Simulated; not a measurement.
# SiC: moving Si off its site

SiC, F-43m, a = 4.380 Å. The compound has several low-lying forms, and this is one of them. The program: PBE, PAW, 420 eV, Γ-centred 10×10×10 mesh on 2 atoms, Gaussian smearing 0.05 eV; no spin polarisation.

```xyz
2
Lattice="0.0000 2.1899 2.1899 2.1899 0.0000 2.1899 2.1899 2.1899 0.0000" Properties=species:S:1:pos:R:3 pbc="T T T"
Si    0.0000    0.0000    0.0000
C     3.2848    3.2848    3.2848
```

Atom 1 (Si) moves by x along the unit vector (-0.577, -0.577, -0.577), with its periodic images; all else is held. y is the free energy of the cell over the start, F the force along the path summed over the moved atoms.

```
  x (Å) y (meV) F (eV/Å)
-0.1000        ?         ?
-0.0750     47.1      1.19
-0.0500     21.7      0.84
-0.0250      5.6      0.44
 0.0000      0.0      0.00
 0.0250      6.0     -0.49
 0.0500     24.9     -1.03
 0.0750     57.8     -1.62
 0.0875     80.1     -1.94
 0.1000    106.3     -2.27
```

Fit y = c2 x² + c3 x³ + c4 x⁴ to the energies of the other rows, give the force constant, and predict energy and force of the missing row.

Least squares on the rows shown. y = 9295 x² + 12740 x³ + 6165 x⁴. The force constant is 2 c2 = 18.6 eV/Å² (for all images moving together, not for a lone atom). With two atoms in a cubic cell this is the optical mode at Γ without the LO field: ω = 521.5 √(2 c2/μ) = 775 cm⁻¹ for μ = 8.41 u. The force −dy/dx at the missing row is 1.50 eV/Å (computed 1.50). At x = -0.1000 the fit asked for gives 80.8 meV. The run gave 80.7 meV, so the fit is 0.1 meV too high, a small miss on the scale of the series.

Time and hardware: 10 of the runs behind this (PBE single point; inputs of 2 atoms) took 0.98 to 2.9 s of wall time each (median 2 s), on one thread of Arm Neoverse V2. Launch command: `dft run input.yaml --threads 1 --pin off --max-ram 2560MiB --backend cpu --events-out ev --progress --plain --runs-dir out`. The hosts were shared, and the program was a development build.
